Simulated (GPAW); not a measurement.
Crystal: Zn.

```
Zn
1.0
     2.67000    0.00000    0.00000
    -1.33500    2.31229    0.00000
     0.00000    0.00000    4.96600
Zn
2
Cartesian
  1.3350 0.7708 3.7245
  0.0000 1.5415 1.2415
```

| Item | Value |
| --- | --- |
| Program | GPAW 26.7.0 |
| Task | relaxation of cell and atoms |
| Functional | PBEsol |
| Dispersion | D3(BJ)+ATM |
| Potentials or basis | PAW data sets generated in the run's folder for this functional |
| Cutoff | 600 eV |
| Basis | pw |
| k mesh | 10 × 10 × 5 |
| Occupations | fermi-dirac, width 0.05 eV |
| Spin | no spin polarisation |

At the start: pressure -9.0 GPa; volume 15.33 Å³/atom.

**Question.** Where does the relaxation end?

**Answer.** Over 7 steps the energy falls by 51.6 meV/atom and the volume is 13.64 Å³/atom (-11.0 %); space group P6_3/mmc (No. 194, to 0.05 Å).

Step by step:
```
step  energy change (eV)  largest force (eV/Å)  pressure (GPa)  volume (Å³)
   1              0.0000                0.0000           -8.99        30.66
   2             -0.0297                0.0000           -7.86        30.10
   3             -0.0974                0.0000            1.99        26.94
   4             -0.1014                0.0000           -0.40        27.51
   5             -0.1019                0.0000           -0.22        27.46
   6             -0.1032                0.0000            0.25        27.25
   7             -0.1033                0.0000            0.10        27.27
```

Final structure:
```
Zn
1.0
     2.57669    0.00000    0.00000
    -1.28834    2.23148    0.00000
     0.00000    0.00000    4.74317
Zn
2
Direct
  0.66667 0.33333 0.75000
  0.33333 0.66667 0.25000
```

Caveat: the real-space grid changes only in steps as the cell moves; pairwise dispersion overbinds metals, which lowers pressure and volume.

Time and hardware: the GPAW run behind this (2 atoms in its input) took 1.8 min (wall time) on one thread of Arm Neoverse V2. The host was shared with other jobs, which can slow a run.
